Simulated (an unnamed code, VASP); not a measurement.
One calculation of GeS2, two programs

The input INCAR:

```
SYSTEM = GeS2
PREC = Accurate
ENCUT = 520
EDIFF = 1E-6
ISMEAR = 0
SIGMA = 0.05
LREAL = .FALSE.
LASPH = .TRUE.
NELM = 100
ALGO = Fast
ISIF = 2
LWAVE = .FALSE.
LCHARG = .TRUE.
GGA = PE
LELF = .TRUE.
LVHAR = .TRUE.
```

KPOINTS

```
Automatic mesh
0
G
  8 8 3
  0 0 0
```

File POSCAR:

```
GeS2
3.4873
    1.000014208700      0.000000000000      0.000000000000
    0.000000000000      1.000014208700      0.000000000000
    0.000000000000      0.000000000000      3.263391795945
Ge S
2 4
Direct
    0.5000000000      0.5000000000      0.0000000000
    0.0000000000      0.0000000000      0.5000000000
    0.5000000000      0.0000000000      0.1234563400
    0.5000000000      0.0000000000      0.6234563400
    0.0000000000      0.5000000000      0.3765436600
    0.0000000000      0.5000000000      0.8765436600
```

File input.yaml:

```yaml
crystal:
  lattice:
    - [3.48734955, 0.0, 0.0]
    - [0.0, 3.48734955, 0.0]
    - [0.0, 0.0, 11.38042621]
  atoms:
    - { symbol: Ge, position: [0.5, 0.5, 0.0] }
    - { symbol: Ge, position: [0.0, 0.0, 0.5] }
    - { symbol: S, position: [0.5, 0.0, 0.12345634] }
    - { symbol: S, position: [0.5, 0.0, 0.62345634] }
    - { symbol: S, position: [0.0, 0.5, 0.37654366] }
    - { symbol: S, position: [0.0, 0.5, 0.87654366] }
hamiltonian:
  xc: pbe
  pseudopotentials: { kind: paw }
kpoints:
  mp_grid: { grid: [8, 8, 3] }
scf:
  occupations: { method: gaussian, width: 0.05 }
output:
  forces: true
  stress: true
  eigenvalues: true
```

Measurements of this composition are mostly on another form, of space group No. 14.

Alike in both runs: task single point; functional PBE; k mesh 8 × 8 × 3; occupations gaussian, width 0.05 eV; no spin polarisation.

|  | VASP | unnamed code |
| --- | --- | --- |
| version | VASP 6.6.1 | unnamed code |
| potentials or method | VASP PAW PBE potentials, release 64 (Ge_d, S) | unnamed-code PAW |
| plane-wave cutoff (eV) | 520 | 420 |
| valence electrons in the cell | 52 | 52 |

```csv
,VASP,unnamed code,unnamed code less VASP
gap on the k mesh at the Fermi level (eV),1.17,1.13,-0.042
least direct gap on the mesh (eV),1.41,1.38,-0.037
pressure (GPa),2.3,2.5,+0.23
largest component of the traceless stress (GPa),0.51,0.56,+0.051
rms of the force components (eV/Å),0.127,0.148,+0.0211
```

Atom by atom the forces differ by 0.021 eV/Å (rms over components). With one functional, cell and mesh, what is left measures potentials, basis and numerics.

Caveats: this functional lacks dispersion, which binds the layers, so the pressure and a relaxed spacing across them are unreliable; an odd mesh through Γ misses points on the zone boundary, where band edges often lie (VASP); odd divisions of the mesh miss points on the zone boundary, where band edges often lie, so the gap on the mesh can be too wide (unnamed code).

Run times:

- unnamed code: 4.2 s of wall time on 2 threads of an Intel Xeon at 2.7 GHz, started by `dft run input.yaml --threads 2 --pin off --max-ram 5632MiB --backend cpu --events-out ev --progress --plain --runs-dir out`.

Each run was timed once on a host shared with other jobs, which can slow it. A time includes anything else that the run computed. The unnamed code was a development build.
